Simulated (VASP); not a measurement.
## PtSe2: band structure with PBE+D3(BJ)

PtSe2, a slab with vacuum:

```
Se Pt
1.0
     3.75086    0.00000    0.00000
    -1.87543    3.24834    0.00000
     0.00000    0.00000   35.71700
Se Pt
8 4
Direct
  0.66667 0.33333 0.25804
  0.33333 0.66667 0.33065
  0.66667 0.33333 0.39567
  0.33333 0.66667 0.46808
  0.66667 0.33333 0.53192
  0.33333 0.66667 0.60433
  0.66667 0.33333 0.66935
  0.33333 0.66667 0.74196
  0.00000 0.00000 0.29480
  0.00000 0.00000 0.43189
  0.00000 0.00000 0.56811
  0.00000 0.00000 0.70520
```

* Program: VASP 6.6.1
* Task: band structure
* Functional: PBE
* Dispersion: D3(BJ)
* Potentials or basis: VASP PAW PBE potentials, release 64 (Se, Pt)
* Cutoff: 520 eV
* k mesh: 9 × 9 × 1
* Occupations: gaussian, width 0.03 eV
* Spin: spin-orbit coupling, no magnetisation
* Dipole correction: yes
* Further INCAR settings: ALGO = Normal; EDIFF = 1e-07; NBANDS = 112

```yaml
Largest_force: 0.036 eV/Å
Valence_electrons_inside_the_program's_atomic_spheres: Se 3.77, 3.78; Pt 9.36, 9.38
Dispersion_energy_per_atom: -0.436 eV
Work_function_of_the_upper_face: 4.65 eV
Work_function_of_the_lower_face: 4.65 eV
```

Forces on the atoms (eV/Å):
```
Se   0.000  0.000 -0.023
Se   0.000  0.000  0.036
Se   0.000  0.000 -0.026
Se   0.000  0.000  0.032
Se   0.000  0.000 -0.032
Se   0.000  0.000  0.026
Se   0.000  0.000 -0.036
Se   0.000  0.000  0.023
Pt   0.000  0.000 -0.012
Pt   0.000  0.000  0.000
Pt   0.000  0.000  0.000
Pt   0.000  0.000  0.012
```

Wall time 24 min on 4 MPI ranks on Intel(R) Xeon(R) 6975P-C (Granite Rapids) (shared host), peak memory 2.1 GiB a rank.
